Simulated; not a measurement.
AlAs:

```xyz
2
Lattice="0.0000 2.8304 2.8304 2.8304 0.0000 2.8304 2.8304 2.8304 0.0000" Properties=species:S:1:pos:R:3 pbc="T T T"
As    4.2456    4.2456    4.2456
Al    0.0000    0.0000    0.0000
```

| Item | Value |
| --- | --- |
| Program | unnamed code |
| Task | relaxation of cell and atoms |
| Functional | PBEsol |
| Dispersion | D3(BJ) |
| Potentials or basis | built-in PAW |
| Cutoff | 420 eV (not typed: the program's choice for these potentials) |
| k mesh | 8 × 8 × 8 |
| Occupations | fermi-dirac, width 0.05 eV |
| Spin | no spin polarisation |

At the start: volume 22.67 Å³/atom.

Task: Where does the relaxation end?

Result: It ends after 4 steps and the volume is 22.23 Å³/atom (-2.0 %); space group F-43m (No. 216, to 0.05 Å).

The path:
| step | energy change (eV) | largest force (eV/Å) | volume (Å³) |
| --- | --- | --- | --- |
| 1 | 0.0000 | 0.0000 | 45.35 |
| 2 | -0.0042 | 0.0000 | 44.57 |
| 3 | -0.0043 | 0.0000 | 44.46 |
| 4 | -0.0041 | 0.0000 | 44.46 |

Final structure:
```
CELL_PARAMETERS angstrom
0.00000 2.81177 2.81177
2.81177 0.00000 2.81177
2.81177 2.81177 0.00000
ATOMIC_POSITIONS crystal
As 0.75000 0.75000 0.75000
Al 0.00000 0.00000 0.00000
```

Caveat: the plane-wave basis is chosen anew once the cell has moved, so the energies of steps on either side of that aren't comparable; the PAW data sets come from PBE, with cores solved anew for the run's functional, which leaves a small shift of forces and pressure.

The PBEsol+D3(BJ) cell relaxation behind this (2 atoms in its input) needed 11 s of wall time on 2 threads of Intel Xeon at 2.5 GHz (Skylake/Cascade Lake), with a peak memory of 0.34 GiB. Launch command: `dft run input.yaml --threads 2 --pin off --max-ram 5632MiB --backend cpu --events-out ev --progress --plain --runs-dir out`. The host was shared, so the time is rough. The program was a development build.
